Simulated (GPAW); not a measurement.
# ZrTiSe4 (P2/m) in GPAW: a series of runs

The runs below take ZrTiSe4 through band structure, equation of state, with LDA.

Everything below comes from runs of GPAW 26.7.0. Logs are shortened: lines on timing, memory, paths and dates and some standing lists are left out, and cuts for length are marked. The log counts tension as positive stress, the text compression.

## (1) The structure

Symmetry: P2/m, No. 10, monoclinic system. The conventional cell has a = 6.100 Å, b = 3.669 Å, c = 6.200 Å, α = 90.00°, β = 90.00°, γ = 90.00°. Around Zr (site symmetry 2/m) lie 6 Se at 2.55 to 2.61 Å. Se (site symmetry m) has 1 Zr at 2.55 Å and 2 Ti at 2.61 Å as nearest neighbours. Around Se (site symmetry m) lie 1 Ti at 2.55 Å and 2 Zr at 2.61 Å. Ti (site symmetry 2/m) has 6 Se at 2.55 to 2.61 Å as nearest neighbours.

## (2) Band structure, LDA

run.py reads:

```python
from ase import Atoms
from ase.dft.bandgap import bandgap
from ase.io import write
from ase.units import GPa
from gpaw import GPAW, PW

atoms = Atoms(['Zr', 'Se', 'Se', 'Se', 'Se', 'Ti'],
              cell=[[6.1, 0.0, 0.0],
                    [0.0, 3.669, 0.0],
                    [0.0, 0.0, 6.2]],
              scaled_positions=[[0.0, 0.5, 0.5],
                                [0.75, 0.5, 0.17],
                                [0.25, 0.5, 0.83],
                                [0.75, 0.0, 0.67],
                                [0.25, 0.0, 0.33],
                                [0.0, 0.0, 0.0]],
              pbc=True)

calc = GPAW(mode=PW(600),
            xc='LDA',
            kpts={'size': (3, 5, 3), 'gamma': True},
            occupations={'name': 'fermi-dirac', 'width': 0.05},
            nbands=43,
            convergence={'density': 1e-05, 'energy': 1e-05},
            maxiter=150,
            txt='gpaw.txt')
atoms.calc = calc
energy = atoms.get_potential_energy()
forces = atoms.get_forces()
stress = atoms.get_stress()
calc.write('gs.gpw')
write('result.traj', atoms)
print(f'Energy: {energy:.6f} eV')
print('Forces (eV/A):')
print(forces.round(4))
print('Stress (GPa):', (stress / GPa).round(3))
print('Fermi level:', round(calc.get_fermi_level(), 4), 'eV')
print(f'Gap: {bandgap(calc)[0]:.4f} eV, direct: {bandgap(calc, direct=True)[0]:.4f} eV')

path = atoms.cell.bandpath('GXSYGZURTZ,YT,UX,SR', npoints=60, eps=1e-4)
bs_calc = calc.fixed_density(kpts=path, symmetry='off', nbands=68,
                             convergence={'bands': 'CBM+6.0', 'eigenstates': 1e-6}, txt='bands.txt')
bs = bs_calc.band_structure()
bs.write('bs.json')
print(f'Gap on the path: {bandgap(bs_calc)[0]:.4f} eV')
```

Potentials or basis: the program's PAW data sets (release 1.2.1) made for this functional, pw.

On the command line:

```sh
$ OMP_NUM_THREADS=1 python run.py
```

gpaw.txt:

```text
__  _  _
 | _ |_)|_||  |
 |__||  | ||/\| - 26.7.0

Input parameters:
  mode=PW(ecut=600.0),
  convergence={'density': 1e-05, 'energy': 1e-05},
  kpts=MonkhorstPack(size=(3, 5, 3), gamma=True),
  maxiter=150,
  nbands=43,
  occupations=Occupations(name='fermi-dirac', width=0.05),
  xc=XC(name='LDA')

Diagonalizing LCAO Hamiltonian
Converting LCAO to pw mode
   .--------------.
  /|              |
 * |  Se          |
 | |              |
 | |              |
 |Zr        Se    |
 | |              |
 | | Se           |
 | .---------Se---.
 |/              /
 Ti-------------*

Atoms  # Å, Bohr magnetons
|   | symbol |        x |        y |        z |    initial magnetic moments |
|---|--------|----------|----------|----------|-----------------------------|
| 0 |     Zr | 0.000000 | 1.834500 | 3.100000 | ( 0.0000,  0.0000,  0.0000) |
| 1 |     Se | 4.575000 | 1.834500 | 1.054000 | ( 0.0000,  0.0000,  0.0000) |
| 2 |     Se | 1.525000 | 1.834500 | 5.146000 | ( 0.0000,  0.0000,  0.0000) |
| 3 |     Se | 4.575000 | 0.000000 | 4.154000 | ( 0.0000,  0.0000,  0.0000) |
| 4 |     Se | 1.525000 | 0.000000 | 2.046000 | ( 0.0000,  0.0000,  0.0000) |
| 5 |     Ti | 0.000000 | 0.000000 | 0.000000 | ( 0.0000,  0.0000,  0.0000) |

Unit cell  # Å
| periodic |        x |        y |        z |  lengths |    angles |
|----------|----------|----------|----------|----------|-----------|
|      yes | 6.100000 | 0.000000 | 0.000000 | 6.100000 | 90.000000 |
|      yes | 0.000000 | 3.669000 | 0.000000 | 3.669000 | 90.000000 |
|      yes | 0.000000 | 0.000000 | 6.200000 | 6.200000 | 90.000000 |

Number of symmetries: 4
Symmetry operations  # r_c * U_cc + t_c -> r_c
|   | kind |            matrix            |
|---|------|------------------------------|
| 0 |  E   |  1, 0, 0,  0, 1, 0,  0, 0, 1 |
| 1 |  σ   |  1, 0, 0,  0,-1, 0,  0, 0, 1 |
| 2 |  C2  | -1, 0, 0,  0, 1, 0,  0, 0,-1 |
| 3 |  i   | -1, 0, 0,  0,-1, 0,  0, 0,-1 |

BZ-sampling:
  Number of BZ points: 45
  Number of IBZ points: 15

  Monkhorst-Pack size: [3, 5, 3]
  Monkhorst-Pack shift: [0, 0, 0]

K-points  # in reciprocal-cell coordinates
|     |                                coordinates |     weight |
|-----|--------------------------------------------|------------|
|   0 | (  0.00000000,   0.00000000,   0.00000000) | 0.02222222 |
|   1 | (  0.00000000,   0.00000000,   0.33333333) | 0.04444444 |
|   2 | (  0.00000000,   0.20000000,   0.00000000) | 0.04444444 |
|   3 | (  0.00000000,   0.20000000,   0.33333333) | 0.08888889 |
|   4 | (  0.00000000,   0.40000000,   0.00000000) | 0.04444444 |
|   5 | (  0.00000000,   0.40000000,   0.33333333) | 0.08888889 |
|   6 | (  0.33333333,   0.00000000,  -0.33333333) | 0.04444444 |
|   7 | (  0.33333333,   0.00000000,   0.00000000) | 0.04444444 |
|   8 | (  0.33333333,   0.00000000,   0.33333333) | 0.04444444 |
|   9 | (  0.33333333,   0.20000000,  -0.33333333) | 0.08888889 |
| ... |                                            |            |
|  14 | (  0.33333333,   0.40000000,   0.33333333) | 0.08888889 |

Plane wave coefficients: 4670
Cutoff: 600.0 eV

Spin-components: 1 (collinear spins)
Bands:           43
Projectors:      32
Spin-degeneracy: 2
Datatype:        complex128

Parallelization:
  kpt:    1
  domain: 1
  band:   1

Density:
  Valence electrons: 48.0
  Components: 1
  Grid points: [35 21 36]
  Charge: 0.0  # |e|

Potential:
  Grid points: [35 21 36]

species:
  Zr:
    name:    Zirconium
    Z:       40.0
    valence: 12
    core:    28
    charge:  0.0  # [|e|]
    compensation charges:
      type: gauss
      rc: 0.40  # [Å]
      lmax: 2
    cutoffs:
      filter: 2.39  # [Å]
      core: 1.59  # [Å]
    projectors
    | kind |    occ | energy [eV] | rcut [Å] |
    |------|--------|-------------|----------|
    |   4s |  2.000 |     -54.491 |    1.323 |
    |   5s |  2.000 |      -4.587 |    1.323 |
    |   4p |  6.000 |     -32.510 |    1.334 |
    |   5p |  0.000 |      -1.548 |    1.334 |
    |   4d |  2.000 |      -3.736 |    1.244 |
    |    d |        |      23.475 |    1.244 |

    Using partial waves for Zr as LCAO basis

  Se:
    name:    Selenium
    Z:       34.0
    valence: 6
    core:    28
    charge:  0.0  # [|e|]
    compensation charges:
      type: gauss
      rc: 0.27  # [Å]
      lmax: 2
    cutoffs:
      filter: 1.77  # [Å]
      core: 2.67  # [Å]
    projectors
    | kind |    occ | energy [eV] | rcut [Å] |
    |------|--------|-------------|----------|
    |   4s |  2.000 |     -17.472 |    0.847 |
    |   4p |  4.000 |      -6.656 |    1.005 |
    |    s |        |       9.739 |    0.847 |
    |    p |        |      20.555 |    1.005 |
    |    d |        |       0.000 |    0.847 |

    Using partial waves for Se as LCAO basis

  Ti:
    name:    Titanium
    Z:       22.0
    valence: 12
    core:    10
    charge:  0.0  # [|e|]
    compensation charges:
      type: gauss
      rc: 0.38  # [Å]
      lmax: 2
    cutoffs:
      filter: 2.23  # [Å]
      core: 1.02  # [Å]
    projectors
    | kind |    occ | energy [eV] | rcut [Å] |
    |------|--------|-------------|----------|
    |   3s |  2.000 |     -62.257 |    1.270 |
    |   4s |  2.000 |      -4.593 |    1.270 |
    |   3p |  6.000 |     -38.791 |    1.058 |
    |   4p |  0.000 |      -1.536 |    1.058 |
    |   3d |  2.000 |      -4.463 |    1.058 |
    |    d |        |      22.748 |    1.058 |

    Using partial waves for Ti as LCAO basis

Reference energy: -385029.206317  # eV

eigensolver:
  PPCG
  Converge bands: occupied
  niter=2

density mixing:
  MSR1-Mixer
  Pratt-step length: 0.05
  Maximum mixing coefficient: 0.75
  Old densities: 10
  SVD Regularization: 0.005
  Good broyden scale: 1.0
  Trust region scale: 1.0
  Backstep threshold: 4.0
  History deletion threshold: 6.0
  Fourier metric: weight=20.0, sigma=0.015

occupation numbers:
  Fermi-Dirac:
    width: 0.0500  # eV

poisson solver:
  ecut: 4800.0  # eV

xc functional:
  name: None

convergence criteria:
- Maximum integral of absolute [dens]ity change: 1e-05 electrons / valence electron
- Maximum [total energy] change in last 3 cyles: 1e-05 eV / valence electron
- Maximum integral of absolute [eigenst]ate change: 4e-08 eV^2 / valence electron
maximum number of iterations: 150

SCF iterations
|iter     | |      energy | eigst |  dens |
|---------|-|-------------|-------|-------|
|iter:   1| |  -40.295234 | +0.16 |       |
|iter:   2| |  -40.109852 | -1.69 | -1.11 |
|iter:   3| |  -39.569561 | -1.77 | -1.18 |
|iter:   4| |  -39.482259 | -2.24 | -1.45 |
|iter:   5| |  -39.470581 | -2.83 | -1.70 |
|iter:   6| |  -39.485450 | -2.76 | -1.92 |
|iter:   7| |  -39.458669 | -3.14 | -2.07 |
|iter:   8| |  -39.458331 | -4.70 | -2.90 |
|iter:   9| |  -39.458323c| -5.96 | -3.61 |
|iter:  10| |  -39.458332c| -6.78 | -4.01 |
|iter:  11| |  -39.458330c| -7.80c| -4.58 |
|iter:  12| |  -39.458332c| -7.98c| -4.99 |
|iter:  13| |  -39.458332c| -8.49c| -5.74c|

Converged in 13 steps
Energy contributions relative to reference atoms: (reference = -385029.206317)

Energy contributions:
  Kinetic:          53.813654
  Coulomb:         -55.717182
  Zero:              0.387451
  External:          0.000000
  Xc:              -37.930593
  Entropy:          -0.023324
  Spinorbit:         0.000000
  ----------------------------
  Free energy:     -39.469994
  Extrapolated:    -39.458332

dipole moment: (-41.817231, -38.840390, -19.864847)  # |e|*Ang

Fermi level: 6.012
Eigenvalues  # (at kpt = [0.000, 0.000, 0.000])
| band index |      eig [eV] | occ [0-2] |
|------------|---------------|-----------|
|          0 |       -51.188 |     2.000 |
|        ... |               |           |
|         14 |         2.554 |     2.000 |
|         15 |         3.044 |     2.000 |
|         16 |         3.151 |     2.000 |
|         17 |         3.483 |     2.000 |
|         18 |         3.503 |     2.000 |
|         19 |         3.520 |     2.000 |
[... 8 lines left out ...]
|         28 |         7.824 |     0.000 |
|         29 |         8.449 |     0.000 |
|        ... |               |           |
|         42 |        16.124 |     0.000 |

No gap
No difference between direct/indirect transitions

Forces  # eV/Ang
|        x |       y |        z |
|----------|---------|----------|
|  0.00000 | 0.00000 |  0.00000 |  # Zr   0
| -0.20020 | 0.00000 | -1.05867 |  # Se   1
|  0.20020 | 0.00000 |  1.05867 |  # Se   2
| -0.58206 | 0.00000 |  0.62054 |  # Se   3
|  0.58206 | 0.00000 | -0.62054 |  # Se   4
|  0.00000 | 0.00000 |  0.00000 |  # Ti   5

Stress tensor  # eV/Ang^3
|         x |        y |         z |
|-----------|----------|-----------|
| -0.005752 | 0.000000 | -0.009666 |
|  0.000000 | 0.013827 |  0.000000 |
| -0.009666 | 0.000000 |  0.001370 |

# Writing to gs.gpw (mode='')
```

Wall time 4.4 min (1 thread of Arm Neoverse V2, shared host); peak memory 0.69 GiB.

What came out:

| Property | Result |
| --- | --- |
| Free energy | -39.4700 eV |
| Pressure | -0.5 GPa |
| Largest force | 1.077 eV/Å |
| Band gap along the path | none (metal or under the smearing width) |

Forces in eV/Å, atoms in the order of the input:
```
Zr   0.000  0.000  0.000
Se  -0.200  0.000 -1.059
Se   0.200  0.000  1.059
Se  -0.582  0.000  0.621
Se   0.582  0.000 -0.621
Ti   0.000  0.000  0.000
```

Stress tensor (GPa, compression positive):
```
 0.92  0.00  1.55
 0.00 -2.22  0.00
 1.55  0.00 -0.22
```

Levels at the corners of the path, in eV from the Fermi level:
```
point  band 22  band 23  band 24  band 25  band 26  band 27
    Γ    -0.05     0.06     0.08     0.19     0.43     0.56
    X    -2.39    -1.85    -1.51     0.75     1.13     1.41
    S    -2.17    -1.85    -1.63     0.74     0.90     1.14
    Y    -1.22    -0.13    -0.11     0.02     0.41     0.59
    Γ    -0.05     0.06     0.08     0.19     0.43     0.56
    Z    -1.25    -0.77    -0.71     0.19     0.74     1.09
    U    -2.42    -1.45    -1.24     0.12     0.18     1.11
    R    -1.17    -1.03    -0.86    -0.13    -0.12     1.10
    T    -1.35    -1.22    -1.18     0.18     0.73     1.18
    Z    -1.25    -0.77    -0.71     0.19     0.74     1.09
    Y    -1.22    -0.13    -0.11     0.02     0.41     0.59
    T    -1.35    -1.22    -1.18     0.18     0.73     1.18
    U    -2.42    -1.45    -1.24     0.12     0.18     1.11
    X    -2.39    -1.85    -1.51     0.75     1.13     1.41
    S    -2.17    -1.85    -1.63     0.74     0.90     1.14
    R    -1.17    -1.03    -0.86    -0.13    -0.12     1.10
```

Caveat: forces of over 1 eV/Å show positions far from the minimum, so gaps and moduli don't describe the material at rest.

## (3) Equation of state, LDA

run.py reads:

```python
from ase import Atoms
from ase.eos import EquationOfState
from ase.io import Trajectory
from ase.units import GPa
from gpaw import GPAW, PW

atoms = Atoms(['Zr', 'Se', 'Se', 'Se', 'Se', 'Ti'],
              cell=[[6.1, 0.0, 0.0],
                    [0.0, 3.669, 0.0],
                    [0.0, 0.0, 6.2]],
              scaled_positions=[[0.0, 0.5, 0.5],
                                [0.75, 0.5, 0.17],
                                [0.25, 0.5, 0.83],
                                [0.75, 0.0, 0.67],
                                [0.25, 0.0, 0.33],
                                [0.0, 0.0, 0.0]],
              pbc=True)

traj = Trajectory('eos.traj', 'w')
volumes, energies = [], []
for x in [0.94, 0.96, 0.98, 1.0, 1.02, 1.04, 1.06]:
    a = atoms.copy()
    a.set_cell(atoms.cell * x**(1 / 3), scale_atoms=True)
    calc = GPAW(mode=PW(600),
                xc='LDA',
                kpts={'size': (3, 5, 3), 'gamma': True},
                occupations={'name': 'fermi-dirac', 'width': 0.05},
                nbands=43,
                convergence={'density': 1e-05, 'energy': 1e-05},
                maxiter=150,
                txt=f'eos-{x:.2f}.txt')
    a.calc = calc
    energies.append(a.get_potential_energy(force_consistent=True))
    volumes.append(a.get_volume())
    p = -a.get_stress()[:3].mean() / GPa
    calc.write(f'eos-{x:.2f}.gpw')
    traj.write(a)
    print(f'{x:.2f} {volumes[-1]:10.4f} A^3 {energies[-1]:14.6f} eV {p:9.3f} GPa', flush=True)

v0, e0, B = EquationOfState(volumes, energies, eos='birchmurnaghan').fit()
print(f'V0 = {v0:.4f} A^3, E0 = {e0:.6f} eV, B0 = {B / GPa:.2f} GPa')
```

Potentials or basis: the program's PAW data sets (release 1.2.1) made for this functional, pw.

On the command line:

```sh
$ OMP_NUM_THREADS=1 python run.py
```

It took 7.2 min on 1 thread of Arm Neoverse V2, shared host; peak memory 0.44 GiB.

Results (log left out):

* Equilibrium volume: 23.03 Å³/atom
* Bulk modulus at fixed shape and positions: 86 GPa
* Pressure derivative of the bulk modulus: 4.0

Energy against volume, from the lowest point:
| volume (Å³/atom) | energy (meV/atom) |
| --- | --- |
| 21.739 | 21.37 |
| 22.202 | 8.43 |
| 22.664 | 1.50 |
| 23.127 | 0.00 |
| 23.589 | 3.41 |
| 24.052 | 11.26 |
| 24.515 | 23.10 |

Caveat: the cell was scaled at fixed shape and fractional positions, which overstates the stiffness of a crystal with free parameters, most of all of layers and chains.
